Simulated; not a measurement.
Level of theory: DFT PBE, scalar-relativistic, plane waves, PAW. All cells share a 420 eV cutoff and Γ-centred k meshes spaced at most about 0.3 Å⁻¹ (about 0.25 or finer for metals, 2π included). No spin polarisation.

All energies are static (0 K, no zero-point motion).

Compare these two cells of HgI2, each relaxed at this level.

A.

```yaml
crystal:
  lattice:
    - [4.51838, 0.00000, 0.00000]
    - [0.00000, 4.51838, 0.00000]
    - [0.00000, 0.00000, 13.93856]
  atoms:
    - { symbol: Hg, position: [0.00000, 0.00000, 0.50000] }
    - { symbol: Hg, position: [0.50000, 0.50000, 0.00000] }
    - { symbol: I, position: [0.50000, 0.00000, 0.12627] }
    - { symbol: I, position: [0.50000, 0.00000, 0.62627] }
    - { symbol: I, position: [0.00000, 0.50000, 0.37373] }
    - { symbol: I, position: [0.00000, 0.50000, 0.87373] }
```

B.

```yaml
crystal:
  lattice:
    - [0.00000, 6.57814, 6.57814]
    - [6.57814, 0.00000, 6.57814]
    - [6.57814, 6.57814, 0.00000]
  atoms:
    - { symbol: Hg, position: [0.50000, 0.50000, 0.50000] }
    - { symbol: Hg, position: [0.75000, 0.75000, 0.75000] }
    - { symbol: I, position: [0.12500, 0.62500, 0.62500] }
    - { symbol: I, position: [0.62500, 0.12500, 0.62500] }
    - { symbol: I, position: [0.62500, 0.62500, 0.12500] }
    - { symbol: I, position: [0.62500, 0.62500, 0.62500] }
```

Question: Which would you expect to be lower, and how large is the difference?

Answer: A is lower, by 202 meV/atom. A has space group P4_2/nmc (No. 137), 47.4 Å³/atom and a gap of 1.34 eV on its mesh; B has the beta-cristobalite type, space group Fd-3m (No. 227), 94.9 Å³/atom and no gap. In A, around Hg lie 4 I at 2.86 Å; I is surrounded by 2 Hg at 2.86 Å. In B, Hg is surrounded by 4 I at 2.85 Å; around I lie 2 Hg at 2.85 Å. Origin: A, reached from a Materials Project cell; B, invented.

Weakly bound directions are ill-defined at this level, which has no dispersion term (P4_2/nmc), and this can change margins and order among such cells. Spin–orbit coupling, which can matter for Hg and I, is left out. Kohn–Sham gaps at this level usually fall short of measured ones. The missing spin–orbit coupling can work the other way here. Cells relaxed within their symmetry can be saddle points.
